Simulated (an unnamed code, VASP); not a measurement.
# Cross-check of In23S24 (V_In, layer 2) between VASP and the unnamed code

Aim: how closely do two programs agree when they are given the same cell, functional and k mesh? The structure shown is the end of the unnamed-code relaxation below.

Main program and level: unnamed code; plane waves, with VASP 6.6.1 beside it; PBEsol.

### Step 1. Starting point

The cell holds 47 atoms: 23 In and 24 S. Cell: a = 9.414 Å, b = 10.651 Å, c = 23.000 Å, α = 90.0°, β = 90.0°, γ = 90.0°. It derives from InS (InS (Pnnm)), repeated 2×1×1. Vacuum lies along c. Nearest the centre at fractional (0.684, 0.617, 0.635): S45 at 2.15 Å, S43 at 2.93 Å, In12 at 3.23 Å, S34 at 3.24 Å, In21 at 3.32 Å, S47 at 3.34 Å, In9 at 3.73 Å, S31 at 3.90 Å.

### Step 2. The unnamed code: relaxation, PBEsol

The unnamed code runs on its PAW soft_1 files.

This run makes the geometry at which the two programs are then compared.

input.yaml reads:

```yaml
crystal:
  lattice:
    - [9.413942, 0.0, 0.0]
    - [0.0, 10.651148, 0.0]
    - [0.0, 0.0, 23.0]
  atoms:
    - { symbol: In, position: [0.26009837, 0.37106366, 0.3116005] }
    - { symbol: In, position: [0.24091586, 0.6305165, 0.31161505] }
    - { symbol: In, position: [0.06665799, 0.1168425, 0.36401038] }
    - { symbol: In, position: [0.43390657, 0.88494756, 0.36404676] }
    - { symbol: In, position: [0.31851729, 0.38223699, 0.46393225] }
    - { symbol: In, position: [0.18226125, 0.61939019, 0.46391507] }
    - { symbol: In, position: [0.0684298, 0.11935523, 0.53519138] }
    - { symbol: In, position: [0.43228493, 0.88230755, 0.53518783] }
    - { symbol: In, position: [0.31667146, 0.3847869, 0.63511328] }
    - { symbol: In, position: [0.18418801, 0.61677908, 0.63508877] }
    - { symbol: In, position: [0.00984917, 0.1305466, 0.68751093] }
    - { symbol: In, position: [0.49068547, 0.87107124, 0.68754679] }
    - { symbol: S, position: [0.22525779, 0.16048635, 0.28041413] }
    - { symbol: S, position: [0.2755176, 0.84113146, 0.28039902] }
    - { symbol: S, position: [0.48739705, 0.34638737, 0.3744753] }
    - { symbol: S, position: [0.01353646, 0.65522397, 0.37444667] }
    - { symbol: S, position: [0.23844994, 0.15571218, 0.45291286] }
    - { symbol: S, position: [0.26221169, 0.84596421, 0.45292319] }
    - { symbol: S, position: [0.4884781, 0.34589815, 0.54624794] }
    - { symbol: S, position: [0.01228328, 0.6556615, 0.54622824] }
    - { symbol: S, position: [0.23718225, 0.15516307, 0.6246744] }
    - { symbol: S, position: [0.26341979, 0.84643814, 0.62464377] }
    - { symbol: S, position: [0.47491269, 0.34102481, 0.71881916] }
    - { symbol: S, position: [0.02571381, 0.66053116, 0.71873526] }
    - { symbol: In, position: [0.75999239, 0.37113873, 0.31162684] }
    - { symbol: In, position: [0.74071994, 0.63058032, 0.31158173] }
    - { symbol: In, position: [0.56687538, 0.11673698, 0.36406687] }
    - { symbol: In, position: [0.93410609, 0.8848559, 0.36402435] }
    - { symbol: In, position: [0.81861426, 0.38232478, 0.46390351] }
    - { symbol: In, position: [0.68218034, 0.61939784, 0.46390031] }
    - { symbol: In, position: [0.56863805, 0.11939235, 0.53524509] }
    - { symbol: In, position: [0.93219095, 0.88217465, 0.5352419] }
    - { symbol: In, position: [0.81685274, 0.38497471, 0.63509109] }
    - { symbol: In, position: [0.50991029, 0.13050719, 0.68758649] }
    - { symbol: In, position: [0.9908872, 0.87108989, 0.68750781] }
    - { symbol: S, position: [0.72542768, 0.16048775, 0.28046167] }
    - { symbol: S, position: [0.77557584, 0.84115264, 0.28040332] }
    - { symbol: S, position: [0.98736459, 0.34649035, 0.37446153] }
    - { symbol: S, position: [0.51339132, 0.65528582, 0.37443887] }
    - { symbol: S, position: [0.73861123, 0.15575261, 0.45295066] }
    - { symbol: S, position: [0.76227154, 0.84592203, 0.45291711] }
    - { symbol: S, position: [0.98853985, 0.34595686, 0.54622201] }
    - { symbol: S, position: [0.51220179, 0.65573908, 0.54619929] }
    - { symbol: S, position: [0.73730238, 0.15532207, 0.62474882] }
    - { symbol: S, position: [0.76341094, 0.84636967, 0.62472287] }
    - { symbol: S, position: [0.97522618, 0.34113505, 0.71875077] }
    - { symbol: S, position: [0.52521461, 0.66039302, 0.71867145] }
basis:
  ecutwfc: 420
  xc_grid: 2
hamiltonian:
  xc: pbesol
  pseudopotentials: { kind: paw, paw: { folder: soft_1 }, xc_functional: pbe }
kpoints:
  mp_grid: { grid: [2, 2, 1] }
magnetization:
  spin_polarized: true
  initial_magnetization: 1
  spin_locking: { lock_magnetization: hard }
scf:
  occupations: { method: fermi_dirac, width: 0.01 }
  max_iter: 100
output:
  forces: true
relax:
  f_tol: 0.03
  max_steps: 90
  random_displacement: { amplitude: 0.05, seed: 2522 }
```

Command:

```
$ dft run input.yaml --threads 32 --pin off --max-ram 84787MiB --backend cuda --events-out ev --progress --plain --runs-dir out --max-vram 78GiB
```

The program printed:

```text
[...]
Engine: dft, aarch64-unknown-linux-gnu
[...]
Pseudopotential: In, paw, valence charge 13, recommended cutoff 420 eV (normal), soft_1/In.paw
Pseudopotential: S, paw, valence charge 6, recommended cutoff 420 eV (normal), soft_1/S.paw
Functional definition: PBEsol
[...]
Crystal: 47 atoms, lattice volume = 2306.194 Å³
Basis set: ecut = 420 eV, 45061 PW (Γ), exchange–correlation on 128×144×320 points (8 copies of the dense FFT grid, shifted against one another)
Bands: 269, of which v1, the nominal top of the filled ones, is band 222 counted from 1 (221 counted from 0)
[...]
k-points: 4
[...]
preconditioner: auto → Resta (q_TF=auto, 2.072 Å⁻¹)  ε∞=2.6  [insulator: Δε(μ)=0.040 eV  Ē_g=12.934 eV  σ=0.010 eV  W_gap=0.60  n_scr=338 (ndim 8)  ℏωp=16.3 eV  f_vac=0.466  D(μ)=18.48/eV (n_scr^D=58) [...]
spin=Collinear: Resta preconditioning applied to the charge; magnetization (m = ρ↑ − ρ↓) channel mixes plain (no charge-response kernel on spin).
[...]
SCF 2 converged in 20 iterations: F = -148337.261333 eV  dr2 = 1.02e-5
[...]
relax step   8: F+E_penalty+E_count = -148338.30452646 eV  Δ(F+E_penalty+E_count) = -4.728e-2 eV  max|allowed force component| = 3.401e-1 eV/Å  Δτ_max = 0.1947 Å  (14 SCF iters, dr2 threshold 1.70e-5  [...]
[...]
relax step  11: F+E_penalty+E_count = -148338.37997866 eV  Δ(F+E_penalty+E_count) = -3.980e-2 eV  max|allowed force component| = 5.905e-2 eV/Å  Δτ_max = 0.0974 Å  (13 SCF iters, accepted)
[...]
relax step  35: F+E_penalty+E_count = -148338.78275635 eV  Δ(F+E_penalty+E_count) = +2.963e-3 eV  max|allowed force component| = 1.285e-1 eV/Å  Δτ_max = 0.0949 Å  (8 SCF iters, dr2 threshold 2.12e-6 e [...]
[...]
--- Relaxed structure (37 steps of the walk, 33 accepted, 0 SCFs on fresh bases) ---
[...]
```

The job ended after 61 s (1 × NVIDIA GB200 (shared by up to 2 runs) with 32 threads of Arm Neoverse V2, shared host; peak memory 1.8 GiB).

### Step 3. VASP: single point, PBEsol

The same cell, functional, mesh and smearing now go to VASP, with its own data sets.

Lines of VASP's logs that name or quote its potential files are left out.

INCAR reads:

```
SYSTEM = In23S24
PREC = Accurate
ENCUT = 400
EDIFF = 1E-06
NELM = 200
ISMEAR = -1
SIGMA = 0.01
LREAL = Auto
ALGO = Normal
GGA = PS
NBANDS = 256
ISPIN = 2
MAGMOM = 0 0 -0 0 -0 0 0 -0 -0 -0 -0 0 0 0 0 0 -0 0 -0 0 0 -0 0 0 0 0 0 0 -0 -0 0 -0 0 0 0.27 0 0 -0 0 0 0 -0 0 0 0.03 0 0.34
LORBIT = 11
LWAVE = .FALSE.
LCHARG = .FALSE.
ISIF = 2
NUPDOWN = 1
LASPH = .TRUE.
GGA_COMPAT = .FALSE.
```

POSCAR reads:

```
In23S24
1.0
    9.4139420000      0.0000000000      0.0000000000
    0.0000000000     10.6511480000      0.0000000000
    0.0000000000      0.0000000000     23.0000000000
In S
23 24
Direct
    0.2346200000      0.3831900000      0.3164000000
    0.2008300000      0.6401400000      0.3128100000
    0.0572500000      0.1120400000      0.3663200000
    0.4560800000      0.8666200000      0.3512000000
    0.2999600000      0.3738200000      0.4640000000
    0.2422800000      0.6292100000      0.4833300000
    0.9765800000      0.1203100000      0.5227200000
    0.4127200000      0.9003700000      0.5224100000
    0.3721100000      0.4005800000      0.6293100000
    0.2573800000      0.6372800000      0.6457400000
    0.0741400000      0.1275800000      0.6874400000
    0.5322200000      0.8631100000      0.6880600000
    0.7339600000      0.3662000000      0.3078100000
    0.7361400000      0.6263000000      0.3127400000
    0.4769900000      0.1214100000      0.3342500000
    0.8986700000      0.8908700000      0.3675800000
    0.8173200000      0.3955800000      0.4655300000
    0.6650700000      0.6223200000      0.4649500000
    0.5691400000      0.1203900000      0.5255400000
    0.9291800000      0.8613200000      0.5462400000
    0.8057200000      0.3246300000      0.6419200000
    0.5315900000      0.1261300000      0.6894100000
    0.0163300000      0.8715000000      0.6882000000
    0.2284500000      0.1638600000      0.2834100000
    0.2769800000      0.8308000000      0.2718400000
    0.4700200000      0.3420500000      0.3749700000
    0.9755700000      0.6620300000      0.3712800000
    0.2024500000      0.1534700000      0.4600600000
    0.2471700000      0.8444500000      0.4409000000
    0.5058000000      0.3503100000      0.5350900000
    0.0523700000      0.6545700000      0.5595900000
    0.2981600000      0.1720900000      0.6330000000
    0.2983400000      0.8708500000      0.6227400000
    0.5815600000      0.3616600000      0.6994400000
    0.1229100000      0.6928700000      0.7370300000
    0.6833000000      0.1645500000      0.2694300000
    0.7192500000      0.8488000000      0.2885500000
    0.9736900000      0.3430900000      0.3689700000
    0.5058800000      0.6400800000      0.3755900000
    0.7623500000      0.1639300000      0.4516500000
    0.7542300000      0.8466300000      0.4622800000
    0.9716700000      0.3519100000      0.5548100000
    0.4838600000      0.6704500000      0.5407300000
    0.7345200000      0.1077100000      0.6139100000
    0.7869300000      0.7965500000      0.6413500000
    0.9833400000      0.3254300000      0.7192700000
    0.4397400000      0.6791600000      0.7366900000
```

KPOINTS reads:

```
Automatic mesh
0
Gamma
2 2 1
0 0 0
```

Potentials, in the order of the species: In_d and S (PBE family, release 64).

Command:

```
$ export OMP_NUM_THREADS=3
$ mpirun -np 1 vasp_std
```

The program printed:

```text
[banner, memory and clock lines left out]
running    1 mpi-ranks, on    1 nodes
[...]
Offloading initialized ...    1 GPUs detected
[...]
|                                                                             |
|               ----> ADVICE to this user running VASP <----                  |
|                                                                             |
|     You enforced a specific xc type in the INCAR file but a different       |
|     [... a line on the potential file left out ...]
|     I HOPE YOU KNOW WHAT YOU ARE DOING!                                     |
|                                                                             |

 LDA part: xc-table for (Slater+PW92), standard interpolation
 POSCAR, INCAR and KPOINTS ok, starting setup
[...]
entering main loop
       N       E                     dE             d eps       ncg     rms          rms(c)
DAV:   1     0.421078624491E+04    0.42108E+04   -0.16674E+05  4224   0.137E+03
DAV:   2     0.499172155932E+03   -0.37116E+04   -0.36096E+04  4496   0.387E+02
DAV:   3    -0.147968805112E+03   -0.64714E+03   -0.63698E+03  4992   0.202E+02
DAV:   4    -0.197912133151E+03   -0.49943E+02   -0.49478E+02  5056   0.542E+01
[...]
DAV:  29    -0.189168456533E+03   -0.11937E-04   -0.88150E-07  2784   0.125E-03    0.352E-04
DAV:  30    -0.189168458632E+03   -0.20998E-05   -0.12490E-07  2808   0.821E-04    0.352E-04
DAV:  31    -0.189168459562E+03   -0.92918E-06   -0.60345E-08  2560   0.632E-04
   1 F= -.18916846E+03 E0= -.18916846E+03  d E =-.471869E-11  mag=     1.0000
```

OUTCAR, selected parts (step 3):

```text
  Total      -17.9177729     -1.9187747     -0.4707186     -0.1563365      0.0141193      0.0038454
  in kB      -12.4479787     -1.3330265     -0.3270214     -0.1086113      0.0098091      0.0026715
  external PRESSURE =      -4.7026755 kB  Pullay stress =       0.0000000 kB

 POSITION                                       TOTAL-FORCE (eV/Angst)
 -----------------------------------------------------------------------------------
      2.20870      4.08141      7.27720         0.011341     -0.007217      0.010691
      1.89060      6.81823      7.19463         0.000697      0.032462     -0.020348
      0.53895      1.19335      8.42536         0.000427     -0.012271     -0.005179
      4.29351      9.23050      8.07760        -0.025160      0.005751     -0.010334
      2.82381      3.98161     10.67200         0.009951      0.001958     -0.003729
      2.28081      6.70181     11.11659         0.009516     -0.015132      0.000029
      9.19347      1.28144     12.02256        -0.002766     -0.012314      0.003138
      3.88532      9.58997     12.01543         0.007155      0.018026     -0.005384
      3.50302      4.26664     14.47413        -0.005700     -0.010784      0.004303
      2.42296      6.78776     14.85202        -0.001570     -0.009859     -0.000416
      0.69795      1.35887     15.81112        -0.009046      0.015485      0.017037
      5.01029      9.19311     15.82538         0.000472     -0.024758      0.022982
      6.90946      3.90045      7.07963        -0.008310     -0.022018     -0.002989
      6.92998      6.67081      7.19302         0.000528      0.010401     -0.003267
[...]
-----------------------------------------------------------------------------------
    total drift:                                0.006761      0.006997      0.006072

  FREE ENERGIE OF THE ION-ELECTRON SYSTEM (eV)
  ---------------------------------------------------
  free  energy   TOTEN  =      -189.1684595615 eV

  energy  without entropy=     -189.1684595615  energy(sigma->0) =     -189.16845956

 magnetization (x)
# of ion       s       p       d       tot
------------------------------------------
    1        0.000   0.000  -0.000   0.000
    2       -0.000   0.000   0.000   0.000
    3       -0.000  -0.000  -0.000  -0.000
    4        0.000  -0.000   0.000   0.000
    5       -0.000   0.000   0.000  -0.000
    6        0.000   0.001   0.000   0.001
    7        0.001   0.000   0.000   0.001
    8       -0.000  -0.001  -0.000  -0.001
    9       -0.001  -0.000  -0.000  -0.002
   10       -0.001  -0.005   0.001  -0.004
   11       -0.001  -0.000  -0.000  -0.002
   12       -0.001  -0.000   0.004   0.003
   13        0.000   0.000   0.000   0.000
[...]
--------------------------------------------------
tot          0.018   0.575   0.009   0.602

[... 3 further parts left out ...]
[key lines of the parts left out:]
E-fermi :  -0.2469
```

### Step 4. Comparison

Known differences besides the potentials themselves: VASP starts from the moments at which the unnamed code ended; the cutoff is 420 eV in the unnamed code and 400 eV in VASP (PREC = Accurate, projectors in real space); the unnamed code makes its cores anew for this functional, VASP keeps those of its PBE data sets; site moments are counted in spheres of each program's own size. Total energies have different zeros and are not compared.

Compared:

| quantity | unnamed code | VASP | difference |
| --- | --- | --- | --- |
| total moment, fixed by the input (μB) | 1.00 | 1.00 | 0.00 |
| moment on S47 (μB) | 0.34 | 0.32 | +0.03 |
| moment on S35 (μB) | 0.27 | 0.25 | +0.02 |

The largest component of a force difference here is 21 meV/Å.

### Step 5. Outcome

- difference in moment on S47 (single point, PBEsol): 0.027 μB

What this shows: The difference in moment on S47 is 0.027 μB (single point, PBEsol). Such differences can come from data sets, numerical settings and the points named under the comparisons, not from the functional's error against experiment.

[Lines on the potential files, build, host, timing and source positions are cut from VASP's logs without a mark.]

[Logs are printed without paths, hosts, clocks, repeated set-up lines and the standing remarks that a program may print on its own settings, such as how far it seeks lower states.]

[Hosts, paths, dates, database ids (printed as entryN), source tags and the programs' standing remarks are cut or masked in the printed files.]

[VASP runs that did not converge can be left out without a line of their own.]
